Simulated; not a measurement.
## Zr$_{2}$SN$_{2}$ (P-3m1), two-dimensional strain map

The calculation used an electronic-structure code, DFT PBEsol, scalar-relativistic, plane waves, PAW. The runs took a 420 eV cutoff, a Γ-centred 9×9×4 mesh and Gaussian smearing (0.05 eV). No spin polarisation. Energies are free energies at this smearing, counted from the undisturbed cell; pressure is positive in compression.

Reference structure (as given, not relaxed at this level; it stands at -6.1 GPa, and it needn't be the usual structure):

```
Zr S N
1.0
     3.60500    0.00000    0.00000
    -1.80250    3.12202    0.00000
     0.00000    0.00000    6.41200
Zr S N
2 1 2
Direct
  0.66667 0.33333 0.27930
  0.33333 0.66667 0.72070
  0.00000 0.00000 0.00000
  0.66667 0.33333 0.62870
  0.33333 0.66667 0.37130
```

The cell is strained by p along both x and y and by q along z, fractional coordinates fixed. Points are written (p, q).

Energy above the undisturbed cell in meV/atom (a dash: not computed):

```csv
p \ q,-0.050,-0.025,0.000,0.025,0.050
-0.050,125.5,78.8,51.9,?,45.1
-0.025,?,–,–,–,–
0.000,5.8,–,0.0,–,48.1
0.050,?,–,137.9,–,232.8
```

Q: Fill in the withheld energies.

A: (-0.050, 0.025): 41.5; (-0.025, -0.050): 34.9; (0.050, -0.050): 85.2.

Time and hardware: 12 of the runs behind this (PBEsol single point; inputs of 5 atoms) took 3.3 to 4.5 s of wall time each (median 3.9 s), on one thread (processor not recorded). The program was a development build.
